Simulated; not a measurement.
## Bands of BN

```xyz
2
Lattice="0.0000 1.8075 1.8075 1.8075 0.0000 1.8075 1.8075 1.8075 0.0000" Properties=species:S:1:pos:R:3 pbc="T T T"
B     0.0000    0.0000    0.0000
N     2.7113    2.7113    2.7113
```

Atom numbers follow the list: B1, N2.

Conventional cell: a = 3.615 Å, b = 3.615 Å, c = 3.615 Å, α = 90.00°, β = 90.00°, γ = 90.00°. B (atom 1) has 4 N at 1.57 Å as nearest neighbours. N (atom 2) has 4 B at 1.57 Å as nearest neighbours.

The cell is COD entry 9008834, as deposited and not checked against the literature; nothing was relaxed.

Computed with DFT, PBE, all-electron LAPW, scalar-relativistic.

Settings: a Γ-centred 13×13×13 k mesh, Fermi–Dirac smearing of 0.03 eV, basis error target 1 meV/atom, no spin polarisation.

Points in fractions of the reciprocal vectors of this cell: Γ (0, 0, 0), X (-0.5, -0.5, 0), U (-0.375, -0.375, 0.25), K (-0.375, 0, 0.375), L (0, 0, 0.5), W (-0.5, -0.25, 0.25). The path joins them by straight lines in the order Γ–X–U–K–Γ–L–W–X; legs that retrace an earlier one aren't tabulated. Energies are in eV from the top of the valence band.

Task: Metal or insulator at this level of theory?

Result: An insulator or semiconductor: gap 4.47 eV, indirect from Γ to X (-0.5, -0.5, 0).

Task: Tabulate bands 2 to 8, counted from the lowest band of the run, along the path.

Result: 
```csv
k (1/Å),point,band 2,band 3,band 4,band 5,band 6,band 7,band 8
0.00,Γ,-172.59,-20.23,0.00,0.00,0.00,8.83,8.83
0.43,,-172.59,-19.72,-1.25,-1.11,-1.11,8.16,10.36
0.87,,-172.59,-18.27,-3.98,-3.01,-3.01,6.80,11.55
1.30,,-172.59,-16.13,-7.07,-4.41,-4.41,5.21,9.82
1.74,X,-172.59,-14.65,-8.91,-4.90,-4.90,4.47,9.24
1.89,,-172.59,-14.63,-8.86,-5.21,-4.85,4.75,9.47
2.05,,-172.59,-14.57,-8.70,-5.97,-4.69,5.42,10.18
2.20,,-172.59,-14.53,-8.44,-6.88,-4.43,6.19,11.37
2.35,U,-172.59,-14.56,-8.13,-7.66,-4.08,6.92,12.88
2.62,,-172.59,-14.63,-8.37,-7.19,-4.44,8.07,13.41
2.88,,-172.59,-14.67,-8.53,-6.55,-5.06,9.52,12.20
3.15,,-172.59,-14.63,-8.37,-7.19,-4.44,8.07,13.41
3.42,K,-172.59,-14.56,-8.13,-7.66,-4.08,6.92,12.88
3.88,,-172.59,-15.83,-8.17,-6.33,-2.63,9.04,13.04
4.34,,-172.59,-18.05,-5.74,-3.92,-1.12,10.66,10.72
4.80,,-172.59,-19.66,-2.22,-1.32,-0.23,9.30,9.35
5.26,Γ,-172.59,-20.23,0.00,0.00,0.00,8.83,8.83
5.64,,-172.59,-19.85,-1.87,-0.38,-0.38,9.20,9.40
6.01,,-172.59,-18.75,-5.48,-1.13,-1.13,9.65,10.35
6.39,,-172.59,-17.13,-8.93,-1.72,-1.72,10.01,10.71
6.77,L,-172.59,-16.01,-10.69,-1.94,-1.94,10.15,10.71
7.07,,-172.59,-15.82,-10.44,-2.89,-2.33,10.19,10.57
7.38,,-172.59,-15.31,-9.69,-4.82,-3.45,9.60,11.18
7.69,,-172.59,-14.67,-8.53,-6.55,-5.06,9.52,12.20
7.99,W,-172.59,-14.34,-7.58,-6.96,-6.50,9.60,13.32
8.21,,-172.59,-14.38,-8.01,-6.44,-6.30,8.41,12.64
8.43,,-172.59,-14.50,-8.50,-5.77,-5.71,6.53,10.90
8.65,,-172.59,-14.60,-8.81,-5.18,-5.13,5.04,9.68
8.86,X,-172.59,-14.65,-8.91,-4.90,-4.90,4.47,9.24
```

Kohn–Sham gaps of semilocal functionals usually fall short of measured ones.

Cost: the run behind this (2 atoms in its input) needed 13 s of wall time on one thread (processor not recorded). Command: `dft run input.yaml --threads 1 --pin off --max-ram 2048MiB --backend cpu --events-out ev --progress --plain --runs-dir out`. The program was a development build.
